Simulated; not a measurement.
Varying the input for Si$_{2}$Ni

The reference input for the program (plane-wave DFT with PAW):

```yaml
crystal:
  lattice:
    - [0.0, 2.6931550407, 2.6931550407]
    - [2.6931550407, 0.0, 2.6931550407]
    - [2.6931550407, 2.6931550407, 0.0]
  atoms:
    - { symbol: Si, position: [0.25, 0.25, 0.25] }
    - { symbol: Si, position: [0.75, 0.75, 0.75] }
    - { symbol: Ni, position: [0.0, 0.0, 0.0], spin: 2.0 }
basis:
  ecutwfc: 420
kpoints:
  mp_grid: { grid: [6, 6, 6] }
hamiltonian:
  xc: pbe
scf:
  occupations: { method: gaussian, width: 0.1 }
  lower_state_search: "off"
output:
  forces: true
  stress: true
  eigenvalues: true
  populations: true
magnetization:
  spin_polarized: true
```

Command:

```bash
dft run input.yaml --threads 1 --pin off --max-ram 1331MiB --backend cpu --events-out ev --progress --plain --runs-dir out
```

The run converges in 14 SCF iterations on 16 irreducible k-points: pressure 5.72 GPa, no gap, cell moment 0.00 μB. It warns that the starting moments were lost.

Settings here are deliberately varied, not converged. Each trial's input is given as a difference from the reference's; energies are extrapolated to zero smearing where there is one, and pressure is positive in compression. Charged cells sit in a uniform background, and their pressures hang on that convention.

Question: Trial 1:

```diff
 crystal:
   atoms:
-    - { symbol: Ni, position: [0.0, 0.0, 0.0], spin: 2.0 }
+    - { symbol: Ni, position: [0.0092827927, 0.0092827927, -0.0092827927] }
 basis:
-  ecutwfc: 420
+  ecutwfc: 170
 kpoints:
-  mp_grid: { grid: [6, 6, 6] }
+  mp_grid: { grid: [2, 2, 2], shift: [0.25, 0.25, 0.25] }
 hamiltonian:
+  dispersion: ts
 scf:
-  occupations: { method: gaussian, width: 0.1 }
-  lower_state_search: "off"
+  occupations: { method: methfessel_paxton, width: 0.08 }
+  mixing: { algorithm: msr1 }
+  initial_density: { chi_scale: 0, normalization: atom }
+  self_checks: high
+  max_iter: 59
 output:
-  populations: true
+accuracy: high
-magnetization:
-  spin_polarized: true
```

What does the program give?

Answer: The program refuses the input:

```text
Error: YAML parse error: error: line 16 column 15: hamiltonian.dispersion: `ts` is not `none`, `rvv10`, `d3bj`, `d3bjatm`, `d4` or a map `{method: …, s8: …, a1: …, a2_bohr: …}` (numbers without units, a2 in bohr) or `{method: …, functional: …}`
```

Next try, with these keys changed back:

```diff
 hamiltonian:
-  dispersion: ts
```

The run converges in 16 SCF iterations on 6 irreducible k-points: energy 15.53 eV per atom above the reference, pressure 21.53 GPa (unreliable at so low a cutoff), largest force 0.736 eV/Å (unreliable too), no gap. It warns that the cutoff lies under the recommended one, 420 eV for these potentials; that the mesh lowers the symmetry.

Question: Trial 2 (volume scaled):

```diff
 crystal:
   lattice:
-    - [0.0, 2.6931550407, 2.6931550407]
-    - [2.6931550407, 0.0, 2.6931550407]
-    - [2.6931550407, 2.6931550407, 0.0]
+    - [0.0, 2.633491329, 2.633491329]
+    - [2.633491329, 0.0, 2.633491329]
+    - [2.633491329, 2.633491329, 0.0]
   atoms:
-    - { symbol: Ni, position: [0.0, 0.0, 0.0], spin: 2.0 }
+    - { symbol: Ni, position: [0.0, 0.0, 0.0] }
 basis:
+  xc_grid: 1
 hamiltonian:
+  dispersion: d4
 scf:
-  occupations: { method: gaussian, width: 0.1 }
-  lower_state_search: "off"
+  occupations: { method: methfessel_paxton, width: 0.07 }
 output:
-  populations: true
-magnetization:
-  spin_polarized: true
```

What does the program give?

Answer: The run converges in 5 SCF iterations on 16 irreducible k-points: pressure 13.24 GPa, no gap.

Question: Trial 3 (origin moved):

```diff
 crystal:
   atoms:
-    - { symbol: Si, position: [0.25, 0.25, 0.25] }
-    - { symbol: Si, position: [0.75, 0.75, 0.75] }
-    - { symbol: Ni, position: [0.0, 0.0, 0.0], spin: 2.0 }
+    - { symbol: Si, position: [0.356, 0.831, 1.018] }
+    - { symbol: Si, position: [0.856, 1.331, 1.518] }
+    - { symbol: Ni, position: [0.106, 0.581, 0.768] }
 kpoints:
-  mp_grid: { grid: [6, 6, 6] }
+  mp_grid: { grid: [4, 4, 4], shift: [0.65, 0.23, 0.16] }
 scf:
-  occupations: { method: gaussian, width: 0.1 }
-  lower_state_search: "off"
+  occupations: { method: tetrahedron_uncorrected }
 output:
-  populations: true
-magnetization:
-  spin_polarized: true
```

What happens?

Answer: The run converges in 8 SCF iterations on 64 irreducible k-points: energy 24.9 meV per atom above the reference, pressure 4.52 GPa, largest force 0.092 eV/Å, no gap. It warns that the printed bands weren't solved further after the SCF; that the mesh lowers the symmetry.

Question: Trial 4:

```diff
 crystal:
   atoms:
-    - { symbol: Ni, position: [0.0, 0.0, 0.0], spin: 2.0 }
+    - { symbol: Ni, position: [0.0, 0.0, 0.0] }
 hamiltonian:
+  dispersion: d3bj
 scf:
-  lower_state_search: "off"
 output:
-  populations: true
-magnetization:
-  spin_polarized: true
```

What does the program give?

Answer: The run converges in 6 SCF iterations on 16 irreducible k-points: pressure 0.07 GPa, no gap.

Question: Trial 5:

```diff
 crystal:
   atoms:
-    - { symbol: Ni, position: [0.0, 0.0, 0.0], spin: 2.0 }
+    - { symbol: Ni, position: [0.0, 0.0, 0.0] }
 basis:
-  ecutwfc: 420
+  ecutwfc: high
 hamiltonian:
-  xc: pbe
+  xc: pbesol
 scf:
-  lower_state_search: "off"
+  mixing: { beta: 0.51, ndim: 12, preconditioner: kerker, q_tf: 2.0 }
+  initial_density: { chi_scale: 0, normalization: atom }
+  convergence: { dr2_threshold: "1e-11 eV" }
+  max_iter: 89
 output:
-  populations: true
-magnetization:
-  spin_polarized: true
```

How does this run end?

Answer: The program refuses the input:

```text
Error: YAML parse error: error: line 11 column 12: expected `<number> [<unit>]`, got `high`
```

Next try, with these keys changed back:

```diff
 basis:
-  ecutwfc: high
+  ecutwfc: 420
```

The run converges in 11 SCF iterations on 16 irreducible k-points: pressure 0.93 GPa, no gap.

Question: Trial 6:

```diff
 crystal:
   atoms:
-    - { symbol: Ni, position: [0.0, 0.0, 0.0], spin: 2.0 }
+    - { symbol: Ni, position: [0.0, 0.0, 0.0] }
 kpoints:
-  mp_grid: { grid: [6, 6, 6] }
+  mp_grid: { grid: [7, 4, 5] }
 scf:
-  lower_state_search: "off"
+  max_iter: 40
 output:
-  populations: true
-magnetization:
-  spin_polarized: true
```

What does the program give?

Answer: The run converges in 8 SCF iterations on 71 irreducible k-points: energy 7.17 meV per atom above the reference, pressure 5.41 GPa, largest force 0.048 eV/Å, no gap. It warns that the mesh lowers the symmetry.

Question: Trial 7:

```diff
 crystal:
   atoms:
-    - { symbol: Ni, position: [0.0, 0.0, 0.0], spin: 2.0 }
+    - { symbol: Ni, position: [0.0, 0.0, 0.0] }
+total_charge: 0.1
 basis:
-  ecutwfc: 420
+  ecutwfc: 500
 kpoints:
-  mp_grid: { grid: [6, 6, 6] }
+  mp_grid: { grid: [1, 1, 1] }
 hamiltonian:
-  xc: pbe
+  xc: r2scan
 scf:
-  occupations: { method: gaussian, width: 0.1 }
-  lower_state_search: "off"
+  occupations: { method: methfessel_paxton, width: 0.011 }
+  n_extra_bands: 12
+  mixing: { algorithm: anderson, beta: 0.36, ndim: 2, preconditioner: ldos }
+  max_iter: 63
 output:
-  populations: true
-magnetization:
-  spin_polarized: true
```

What happens?

Answer: The run stops unconverged after 63 SCF iterations:

```text
Error: did not converge after 63 iterations: dr2 = 2.21e0 (threshold 1.00e-7), under the density mixer `anderson`; raise `scf.max_iter`, which need not help a stalled SCF, or adjust the mixing (`scf.mixing`) or, under a smearing, its width (`scf.occupations.width`, in either direction: another width is another result) …
```

Next try, with these keys changed back:

```diff
 scf:
-  mixing: { algorithm: anderson, beta: 0.36, ndim: 2, preconditioner: ldos }
```

The run converges in 17 SCF iterations on 1 irreducible k-point: pressure 151 GPa (with the neutralising background of the charged cell), no gap.

Question: Trial 8:

```diff
 crystal:
   atoms:
-    - { symbol: Ni, position: [0.0, 0.0, 0.0], spin: 2.0 }
+    - { symbol: Ni, position: [0.0, 0.0, 0.0] }
 basis:
+  ecutrho_ratio: 12
 kpoints:
-  mp_grid: { grid: [6, 6, 6] }
+  mp_grid: { kspacing: 1.2 }
 hamiltonian:
-  xc: pbe
+  xc: pbesol
+  hubbard:
+    sites: [{ species: Ni, l: d, u: 5.8, j: 0.36 }]
+    projectors: ortho-atomic
 scf:
-  occupations: { method: gaussian, width: 0.1 }
-  lower_state_search: "off"
+  occupations: { method: fermi_dirac, width: "100 K" }
+  n_extra_bands: 2
 output:
-  populations: true
 magnetization:
+  initial_magnetization: 3.0
```

What does the program give?

Answer: The run converges in 19 SCF iterations on 3 irreducible k-points: pressure 2.13 GPa, gap on the sampled k-points 0.64 eV (the reference is a metal, so it comes from the sampling or the changed settings), cell moment 0.00 μB. It warns that the count of filled bands differs between k-points; that the bands leave little room for a larger moment; that the starting moments were lost. Under a U the state reached may not be the lowest.

Question: Trial 9:

```diff
 crystal:
   atoms:
-    - { symbol: Ni, position: [0.0, 0.0, 0.0], spin: 2.0 }
+    - { symbol: Ni, position: [0.0, 0.0, 0.0] }
+total_charge: 0.25
 basis:
-  ecutwfc: 420
+  ecutwfc: 260
 kpoints:
-  mp_grid: { grid: [6, 6, 6] }
+  mp_grid: { kspacing: 1.3 }
 scf:
-  occupations: { method: gaussian, width: 0.1 }
-  lower_state_search: "off"
+  occupations: { method: fixed }
+  mixing: { algorithm: msr1, beta: 0.25, preconditioner: none }
+  convergence: { dr2_threshold: "1e-7 eV" }
+  max_iter: 91
 output:
-  populations: true
-magnetization:
-  spin_polarized: true
```

How does this run end?

Answer: The program refuses the input:

```text
Error: inconsistent input (total_charge, scf.occupations.method): 0.25 gives a fractional electron count (25.750) which fixed/explicit occupations and the σ = 0 step fill (a smearing width below the step floor) cannot realise — use a smearing method with a finite width, such as fermi_dirac, or give a charge that leaves a whole count
```

Next try, with these keys changed back:

```diff
 scf:
-  occupations: { method: fixed }
+  occupations: { method: gaussian, width: 0.1 }
```

The run converges in 10 SCF iterations on 3 irreducible k-points: pressure 10.51 GPa (with the neutralising background of the charged cell), no gap. It warns that the cutoff lies under the recommended one, 420 eV for these potentials; that the SCF threshold is loose for the stress.

Question: Trial 10:

```diff
 crystal:
   atoms:
-    - { symbol: Ni, position: [0.0, 0.0, 0.0], spin: 2.0 }
+    - { symbol: Ni, position: [0.0, 0.0, 0.0] }
+total_charge: 0.25
 kpoints:
-  mp_grid: { grid: [6, 6, 6] }
+  mp_grid: { grid: [4, 4, 4], shift: [0, 0, 0.5] }
 scf:
-  lower_state_search: "off"
 output:
-  populations: true
-magnetization:
-  spin_polarized: true
```

What happens?

Answer: The run converges in 10 SCF iterations on 10 irreducible k-points: pressure 7.51 GPa (with the neutralising background of the charged cell), largest force 0.155 eV/Å, no gap. It warns that the mesh lowers the symmetry.

Time and hardware: 12 of the runs behind this (inputs of 3 atoms; 1 unconverged or failed) lasted 1.5 to 26 s of wall time each (median 3.6 s), on one thread (processor not recorded). Of these: PBE+D3(BJ) single point, 2.1 s; PBE+D4 single point, 2.5 s; PBEsol single point, 2.9 s; PBE single point (6 runs), 1.5 to 7.1 s each; r2SCAN single point, 4.2 s; PBEsol+U single point, 12 s. The times give a sense of scale, and aren't a controlled comparison. The program was a development build.
